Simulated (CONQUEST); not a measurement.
The system is MnPt.

```
Pt Mn
1.0
     2.83000    0.00000    0.00000
     0.00000    2.83000    0.00000
     0.00000    0.00000    3.66000
Pt Mn
1 1
Cartesian
  1.4150 1.4150 1.8300
  0.0000 0.0000 0.0000
```

| Quantity | Value |
| --- | --- |
| Program | CONQUEST 1.3 |
| Task | single point |
| Functional | PBE |
| Potentials or basis | PseudoDojo NC PBE, DZP, grid cutoff 150 Ha |
| k mesh | 9 × 9 × 7 |
| Occupations | fermi-dirac, width 0.05 eV |
| Spin | collinear spin, ferromagnetic start |
| Starting moments | [0.0, 4.0] μB |

On this cell: pressure 7.1 GPa; largest force under 0.003 eV/Å; net moment 4.26 μB per cell; site moments Pt +0.15; Mn +4.11 μB; band gap on the k mesh none (metal or under the smearing width).

The same run follows on a disturbed copy (atoms moved at random, drawn with an rms of 0.05 Å):

```
Pt Mn
1.0
     2.83000    0.00000    0.00000
     0.00000    2.83000    0.00000
     0.00000    0.00000    3.66000
Pt Mn
1 1
Direct
  0.50719 0.51022 0.49722
  0.00425 0.00312 0.00907
```

Task: What does the disturbed cell give?

Result: The energy (extrapolated to zero smearing) moves by +4.8 meV/atom; pressure 7.6 GPa; largest force 0.405 eV/Å; net moment 4.26 μB per cell; site moments Pt +0.15; Mn +4.11 μB; band gap on the k mesh none (metal or under the smearing width).

Forces in eV/Å, atoms in the order of the input:
```
Pt  -0.044 -0.099  0.366
Mn   0.041  0.099 -0.390
```

Stress tensor (GPa, compression positive):
```
 9.67  0.08 -0.05
 0.08  9.67 -0.12
-0.05 -0.12  3.37
```

The forces don't sum to zero, so they hold noise of the program's grid.

Caveats: moments can come out somewhat high in this basis; the basis of atomic orbitals isn't converged, which shifts pressures, moduli and gaps.

Time and hardware: two timed runs behind this (PBE single point) took 3 min of wall time each, on one thread of Intel Xeon 6975P-C (Granite Rapids). Launch command: `OMP_NUM_THREADS=1 Conquest`. The hosts were shared, so the times are rough.
